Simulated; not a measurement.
Space group Fm-3m (No. 225). a = 5.664 Å, b = 5.664 Å, c = 5.664 Å, α = 90.00°, β = 90.00°, γ = 90.00°
```
atom  site  symmetry       x       y       z
  Ge    4a      m-3m  0.0000  0.0000  0.0000
  Se    4b      m-3m  0.5000  0.0000  0.0000
```

Equation of state of this GeSe structure (not necessarily the ground state), with shape and atoms relaxed at each volume where symmetry leaves them free. The calculation used an electronic-structure code, DFT PBE, scalar-relativistic, plane waves, PAW.

Settings: cutoff 420 eV, Γ-centred mesh 12×12×12 on the computed 2-atom cell, Gaussian smearing of 0.01 eV; no spin polarisation.

| V (Å³/atom) | E − E(largest V) (meV/atom) | P (GPa) | gap on mesh (eV) |
| --- | --- | --- | --- |
| 19.985 | 37.96 | 9.58 | 0.41 |
| 20.667 | 3.76 | 6.58 | 0.38 |
| 21.348 | -18.65 | 4.02 | 0.26 |
| 22.029 | -30.99 | 1.84 | 0.15 |
| 22.710 | -34.70 | -0.04 | 0.05 |
| 23.392 | -31.14 | -1.59 | 0.04 |
| 24.073 | -21.36 | -2.97 | 0.12 |
| 24.982 | 0.00 | -4.51 | 0.22 |

Question: Fit a third-order Birch–Murnaghan equation, E = E0 + (9V0B0/16)·[(x − 1)³B0' + (x − 1)²(6 − 4x)] with x = (V0/V)^(2/3), to E(V).

Answer: V0 = 22.70 Å³/atom, B0 = 57 GPa, B0' = 4.2.

Another cell of GeSe relaxed alike, in Pnma, lies 13 meV/atom lower, so this cell isn't the stable form at this level.

It was relaxed from a Materials Project cell.

Timing: of two of the runs behind this (PBE cell relaxation; inputs of 2 to 8 atoms), the shorter took 22 s of wall time and the longer 2.5 min, on one thread of Intel Xeon at 2.7 GHz. Launch command: `dft run input.yaml --threads 1 --pin off --max-ram 2560MiB --backend cpu --events-out ev --progress --plain --runs-dir out`. The hosts were shared with other jobs. The program was a development build.
